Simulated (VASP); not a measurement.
# MoSe2 in VASP: further runs

One slab, MoSe2, is run at these levels: PBE+D3(BJ), r2SCAN+rVV10, LDA; tasks: relaxation of cell and atoms.

All numbers are computed with VASP 6.6.1; they aren't measurements. Logs are shortened: lines on timing, memory, paths and dates and some standing lists are left out, and cuts for length are marked.

## Step 1: The structure

The cell holds a slab with vacuum, 3 atoms: a = 3.288 Å, b = 3.288 Å, c = 21.225 Å, α = 90.00°, β = 90.00°, γ = 120.00°.

## Step 2: Relaxation of cell and atoms, PBE+D3(BJ)

INCAR reads:

```
SYSTEM = MoSe2
PREC = Accurate ; ENCUT = 600
EDIFF = 1E-6 ; ISMEAR = 0
SIGMA = 0.03 ; LREAL = .FALSE.
LASPH = .TRUE. ; NELM = 80
ALGO = Normal ; ISIF = 3
LWAVE = .FALSE. ; LCHARG = .FALSE.
GGA = PE ; IVDW = 12
IBRION = 2 ; NSW = 90
EDIFFG = -0.01 ; LATTICE_CONSTRAINTS = .TRUE. .TRUE. .FALSE.
KPAR = 4
```

KPOINTS reads:

```
regular mesh
0
G
  12 12 1
  0 0 0
```

POSCAR reads:

```
MoSe2
1.0
    3.2880000000      0.0000000000      0.0000000000
   -1.6440000000      2.8474915300      0.0000000000
    0.0000000000      0.0000000000     21.2250000000
Se Mo
2 1
Direct
    0.3333333300      0.6666666700      0.4240282700
    0.3333333300      0.6666666700      0.5759717300
    0.6666666700      0.3333333300      0.5000000000
```

Potentials or basis: VASP PAW PBE potentials, release 64 (Se, Mo_sv).

Started as:

```console
$ cat potpaw_PBE.64/Se/POTCAR potpaw_PBE.64/Mo_sv/POTCAR > POTCAR
$ mpirun -np 4 vasp_std > vasp.out
```

OUTCAR:

```text
SYSTEM = MoSe2
   PREC = Accurate
   ENCUT = 600
   EDIFF = 1E-6
   ISMEAR = 0
   LREAL = .FALSE.
   LASPH = .TRUE.
   NELM = 80
   ISIF = 3
   GGA = PE
   IVDW = 12
   IBRION = 2
   NSW = 90
   EDIFFG = -0.01
 IVDW          = 12

 ion  position               nearest neighbor table
   1  0.333  0.667  0.424-   3 2.49   3 2.49   3 2.49
   2  0.333  0.667  0.576-   3 2.49   3 2.49   3 2.49
   3  0.667  0.333  0.500-   1 2.49   2 2.49   1 2.49   2 2.49   1 2.49   2 2.49

  LATTYP: Found a hexagonal cell.
 ALAT       =     3.2880000000
 C/A-ratio  =     6.4552919708

  Lattice vectors:

 A1 = (   3.2880000000,   0.0000000000,   0.0000000000)
 A2 = (  -1.6440000000,   2.8474915300,   0.0000000000)
 A3 = (   0.0000000000,   0.0000000000,  21.2250000000)

Analysis of symmetry for initial positions (statically):
=====================================================================
 Subroutine PRICEL returns:
 Original cell was already a primitive cell.

 Routine SETGRP: Setting up the symmetry group for a
 hexagonal supercell.

 Subroutine GETGRP returns: Found 12 space group operations
 (whereof 12 operations were pure point group operations)
 out of a pool of 24 trial point group operations.

The static configuration has the point symmetry D_3h.

Analysis of symmetry for dynamics (positions and initial velocities):
=====================================================================
 Subroutine PRICEL returns:
 Original cell was already a primitive cell.

 Routine SETGRP: Setting up the symmetry group for a
 hexagonal supercell.

 Subroutine GETGRP returns: Found 12 space group operations
 (whereof 12 operations were pure point group operations)
 out of a pool of 24 trial point group operations.

The dynamic configuration has the point symmetry D_3h.

 Subroutine INISYM returns: Found 12 space group operations
 (whereof 12 operations are pure point group operations),
 and found     1 'primitive' translations

----------------------------------------------------------------------------------------

                                     Primitive cell

  volume of cell :     198.7202

  direct lattice vectors                    reciprocal lattice vectors
     3.288000000  0.000000000  0.000000000     0.304136253  0.175593147  0.000000000
    -1.644000000  2.847491530  0.000000000     0.000000000  0.351186295  0.000000000
     0.000000000  0.000000000 21.225000000     0.000000000  0.000000000  0.047114252

[... 45 lines left out ...]
  0.250000 -0.000000  0.000000      6.000000
  0.333333 -0.000000  0.000000      6.000000
  0.416667 -0.000000  0.000000      6.000000
[... 11 lines left out ...]
  0.333333  0.250000  0.000000     12.000000
  0.333333  0.333333  0.000000      2.000000
   k-points           NKPTS =     19   k-points in BZ     NKDIM =     19   number of bands    NBANDS=     17
   number of dos      NEDOS =    301   number of ions     NIONS =      3
   total plane-waves  NPLWV = 141120
   dimension x,y,z NGX =    28 NGY =   28 NGZ =  180
   dimension x,y,z NGXF=    56 NGYF=   56 NGZF=  360
   ions per type =               2   1
   NGX,Y,Z   is equivalent  to a cutoff of  14.16, 14.16, 14.10 a.u.
   NGXF,Y,Z  is equivalent  to a cutoff of  28.31, 28.31, 28.20 a.u.
 SYSTEM =  MoSe2
   PREC   = accura    normal or accurate (medium, high low for compatibility)
   ISTART =      0    job   : 0-new  1-cont  2-samecut
   ICHARG =      2    charge: 1-file 2-atom 10-const
   ISPIN  =      1    spin polarized calculation?
   LNONCOLLINEAR =      F non collinear calculations
   LSORBIT =      F    spin-orbit coupling
   LASPH  =      T    aspherical Exc in radial PAW
   ENCUT  =  600.0 eV  44.10 Ry    6.64 a.u.   6.57  6.57 42.39*2*pi/ulx,y,z
   NELM   =     80;   NELMIN=  2; NELMDL= -5     # of ELM steps
   EDIFF  = 0.1E-05   stopping-criterion for ELM
   LREAL  =      F    real-space projection
   EDIFFG = -.1E-01   stopping-criterion for IOM
   NSW    =     90    number of steps for IOM
   IBRION =      2    ionic relax: 0-MD 1-quasi-New 2-CG
   NFREE  =      1    steps in history (QN), initial steepest desc. (CG)
   ISIF   =      3    stress and relaxation
   ISYM   =      2    0-nonsym 1-usesym 2-fastsym
   POTIM  = 0.5000    time-step for ionic-motion
   TEBEG  =    0.0;   TEEND  =   0.0 temperature during run
   PSTRESS=    0.0 pullay stress
   NELECT =      26.0000    total number of electrons
   NUPDOWN=      -1.0000    fix difference up-down
   EMIN   =  10.00;   EMAX   =-10.00  energy-range for DOS
   EFERMI =   0.00;   METHOD = LEGACY
   ISMEAR =     0;   SIGMA  =   0.03  broadening in eV -4-tet -1-fermi 0-gaus
   EFERMI_NEDOS =   21; number of points for ismear=-14 and -15
   IALGO  =     38    algorithm
   IMIX   =      4    mixing-type and parameters
     AMIX     =   0.40;   BMIX     =  1.00
     AMIX_MAG =   1.60;   BMIX_MAG =  1.00
  volume/ion in A,a.u.               =      66.24       447.01
  Fermi-wavevector in a.u.,A,eV,Ry     =   0.831097  1.570547  9.397857  0.690723
  Thomas-Fermi vector in A             =   1.943927
   LORBIT       =      0    0 simple, 1 ext, 2 COOP (PROOUT), +10 PAW based schemes
   GGA     = PE    functional components
   LHFCALC =     F    Hartree Fock is set to
   AEXX    =    0.0000 exact exchange contribution
   IVDW    =    12    specifies the selected vdW correction
   LEPSILON=     F    determine dielectric tensor
   LRPA    =     F    only Hartree local field effects (RPA)
 conjugate gradient relaxation of ions
 non-spin polarized calculation
 Gauss-broadening in eV      SIGMA  =   0.03
  energy-cutoff  :      600.00
  volume of cell :      198.72
 maximum number of plane-waves:      6733
 NGX is ok and might be reduce to    28
   NGX = 13   NGY = 13   NGZ = 85

--------------------------------------- Ionic step        1  -------------------------------------------

 number of electron      26.0000001 magnetization

 Free energy of the ion-electron system (eV)
  ---------------------------------------------------
  ext. energy  EPLUGINS =         0.00000000
  ---------------------------------------------------
  free energy    TOTEN  =       -19.89766028 eV

  energy without entropy =      -19.89766028  energy(sigma->0) =      -19.89766028

------------------------ aborting loop because EDIFF is reached ----------------------------------------

 Edisp (eV)   -1.05376

 E8    (eV) :    -0.4845
[... 319 lines left out ...]
--------------------------------------- Ionic step        9  -------------------------------------------

 number of electron      26.0000001 magnetization

 Free energy of the ion-electron system (eV)
  ---------------------------------------------------
  ext. energy  EPLUGINS =         0.00000000
  ---------------------------------------------------
  free energy    TOTEN  =       -19.97834993 eV

  energy without entropy =      -19.97834993  energy(sigma->0) =      -19.97834993

 E-fermi :  -1.6914     XC(G=0):  -3.7745

 val. band max:       -1.8155792862   @ k =   0.3333   0.3333   0.0000
 cond. band min:      -0.2639781731   @ k =   0.3333   0.3333   0.0000
 fundamental gap:      1.5516011131
 Fermi energy:        -1.6914099689

 k-point     1 :       0.0000    0.0000    0.0000
  band No.  band energies     occupation
      1     -62.6332      2.00000
      2     -36.8003      2.00000
      3     -36.6051      2.00000
      4     -36.6051      2.00000
      5     -16.0919      2.00000
      6     -15.0921      2.00000
[... 403 lines left out ...]
  FREE ENERGIE OF THE ION-ELECTRON SYSTEM (eV)
  ---------------------------------------------------
  free  energy   TOTEN  =       -21.0197886788 eV

  energy  without entropy=      -21.0197886788  energy(sigma->0) =      -21.01978868

 reached required accuracy - stopping structural energy minimisation
```

CONTCAR:

```text
MoSe2
   1.00000000000000
     3.2842319266012949    0.0000000000000000    0.0000000000000000
    -1.6421159633006475    2.8442282827026246    0.0000000000000000
     0.0000000000000000    0.0000000000000000   21.2250000000000014
  Se              Mo
     2     1
Direct
     0.3333333300000021    0.6666666699999979    0.4210269523171939
     0.3333333300000021    0.6666666699999979    0.5789730476828061
     0.6666666699999979    0.3333333300000021    0.5000000000000000

  0.00000000E+00  0.00000000E+00  0.00000000E+00
  0.00000000E+00  0.00000000E+00  0.00000000E+00
  0.00000000E+00  0.00000000E+00  0.00000000E+00
```

Run time: 2.7 min. Hardware: 4 MPI ranks of Intel Xeon Platinum 8488C (Sapphire Rapids), shared host; peak memory 0.44 GiB.

What came out:

* Free energy: -21.0198 eV
* Relaxed volume: 66.09 Å³/atom
* Relaxed cell: a = 3.284 Å, b = 3.284 Å, c = 21.225 Å, α = 90.00°, β = 90.00°, γ = 120.00°
* Space group after relaxing (to 0.05 Å): P-6m2 (No. 187)
* Energy gained by relaxing: 22.8 meV/atom
* Ionic steps: 9
* Largest force after relaxing: 0.005 eV/Å
* Band gap on the k mesh: 1.55 eV, direct
* Dispersion energy per atom: -0.347 eV

Forces in eV/Å, atoms in the order of the input:
```
Se   0.000  0.000 -0.005
Se   0.000  0.000  0.005
Mo   0.000  0.000  0.000
```

The path:
```tsv
step	energy change (eV)	largest force (eV/Å)	pressure (GPa)	volume (Å³)
1	0.0000	1.1216	1.62	198.72
2	-0.0310	0.2167	-1.16	206.55
3	-0.0500	0.2691	-0.17	203.47
4	-0.0659	0.1039	-0.05	200.03
5	-0.0684	0.0066	0.03	197.96
6	-0.0684	0.0127	0.02	198.09
7	-0.0684	0.0176	0.02	198.19
8	-0.0684	0.0013	-0.03	198.30
9	-0.0684	0.0048	-0.02	198.26
```

Final structure:
```xyz
3
Lattice="3.2842 0.0000 0.0000 -1.6421 2.8442 0.0000 0.0000 0.0000 21.2250" Properties=species:S:1:pos:R:3 pbc="T T T"
Se    0.0000    1.8962    8.9363
Se    0.0000    1.8962   12.2887
Mo    1.6421    0.9481   10.6125
```

(Part 1 of 2 ends here.)
